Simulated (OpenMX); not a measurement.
# TaS2: single point with PBE

The system is TaS2.

```
Ta S
1.0
     1.66881    0.96349    6.32841
    -1.66881    0.96349    6.32841
     0.00000   -1.92698    6.32841
Ta S
1 2
Direct
  0.16365 0.16694 0.16935
  0.43277 0.41370 0.41052
  0.57900 0.56938 0.59627
```

The cell comes from a database or a generator and needn't be the stable form of this composition.

The cell isn't the ideal one: atoms moved at random, drawn with an rms of 0.05 Å.

- Program: OpenMX 3.8.5
- Task: single point
- Functional: PBE
- Potentials or basis: OpenMX 2013 PBE set, Ta7.0-s3p2d2f1, S7.0-s2p2d1f1, grid cutoff 400 Ry
- k mesh: 9 × 9 × 9
- Occupations: fermi-dirac, width 0.05 eV
- Spin: no spin polarisation

```
Pressure               : 3.9 GPa
Largest force          : 0.659 eV/Å
Band gap on the k mesh : none (metal or under the smearing width)
Mulliken charges       : Ta +0.41; S -0.21, -0.20 e
```

Forces in eV/Å, atoms in the order of the input:
```
Ta   0.440 -0.021  0.138
S   -0.286 -0.208 -0.556
S   -0.154  0.231  0.420
```

Levels at points of the mesh, in eV from the Fermi level:
| k point | band 10 | band 11 | band 12 | band 13 | band 14 | band 15 | band 16 | band 17 |
| --- | --- | --- | --- | --- | --- | --- | --- | --- |
| (0.00, 0.00, 0.00) | -1.50 | -1.25 | -0.50 | 0.82 | 3.12 | 3.35 | 3.46 | 3.58 |

Run time: 5.9 min on 1 thread of Intel(R) Xeon(R) Processor @ 2.70GHz (shared host), peak memory 0.62 GiB.

Caveat: Mulliken charges move with the basis; the basis of atomic orbitals isn't converged, which shifts pressures, moduli and gaps. The run has no spin-orbit coupling, so splittings on Ta are missing.
